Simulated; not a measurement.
## Cs$_{2}$HgSe$_{2}$ from LDA upwards

The starting cell is an entry of the Crystallography Open Database, a measured cell (2017, 100 K):

```
CELL_PARAMETERS angstrom
8.18490 0.00000 0.00000
0.00000 10.33020 0.00000
0.00000 0.00000 4.71120
ATOMIC_POSITIONS crystal
Cs 0.39222 0.83311 0.50000
Cs 0.60778 0.16689 0.50000
Cs 0.89222 0.66689 0.50000
Cs 0.10778 0.33311 0.50000
Hg 0.50000 0.50000 0.00000
Hg 0.00000 0.00000 0.00000
Se 0.23025 0.59445 0.00000
Se 0.76975 0.40555 0.00000
Se 0.73025 0.90555 0.00000
Se 0.26975 0.09445 0.00000
```

Atoms and cell were relaxed at zero pressure with plane-wave PAW DFT (one set of PAW datasets, made under PBE, for all functionals; 420 eV, r2SCAN 500 eV; 4×4×6 Γ-centred mesh, fermi-dirac occupations of width 0.020 eV; no spin polarisation, no spin-orbit coupling, no dispersion correction), keeping the symmetry (Pbam, No. 55).

Task: How do the functionals compare with each other and with the entry?

Result: The relaxed conventional cells:

```json
{"functional": "LDA", "a (Å)": "8.008", "b (Å)": "9.998", "c (Å)": "4.632", "volume (Å³/atom)": "37.08", "formation energy (eV/atom)": "-0.883"}
{"functional": "PBEsol", "a (Å)": "8.183", "b (Å)": "10.305", "c (Å)": "4.717", "volume (Å³/atom)": "39.77", "formation energy (eV/atom)": "-0.873"}
{"functional": "PBE", "a (Å)": "8.450", "b (Å)": "10.621", "c (Å)": "4.864", "volume (Å³/atom)": "43.66", "formation energy (eV/atom)": "-0.900"}
{"functional": "r2SCAN", "a (Å)": "8.309", "b (Å)": "10.456", "c (Å)": "4.802", "volume (Å³/atom)": "41.72", "formation energy (eV/atom)": "-1.050"}
{"functional": "the entry", "a (Å)": "8.185", "b (Å)": "10.330", "c (Å)": "4.711", "volume (Å³/atom)": "39.83", "formation energy (eV/atom)": "–"}
```

LDA gives the smallest volume and PBE the largest, 17.7 % more, the usual order, since LDA overbinds and PBE's gradient terms loosen the lattice. Against the entry's volume: LDA -6.9 %, PBEsol -0.2 %, PBE +9.6 %, r2SCAN +4.7 %; PBEsol comes nearest. The formation energies span 0.18 eV an atom, lowest under r2SCAN.

Caveats: each relaxation keeps the start's symmetry, so a distorted cell may lie lower; computed cells are at 0 K with fixed nuclei, while the entry holds thermal expansion, often some tenths of a per cent in volume and more in soft crystals; no spin-orbit coupling, which moves formation energies of heavy elements; the relaxed cell lies far from the entry, by an error of the functional or of the entry; formation energies are at zero smearing against the elements' usual phases under the same functional, gases as free molecules, uncorrected.

Timing: 5 timed runs behind this (inputs of 10 atoms) needed 54 s to 1.8 min of wall time each (median 79 s), on 4 threads of AMD EPYC 9R14 (Zen 4). Launch command: `dft run input.yaml --threads 4 --pin off --max-ram 10240MiB --backend cpu --events-out ev --progress --plain --runs-dir out`. The hosts were shared, and the program was a development build.
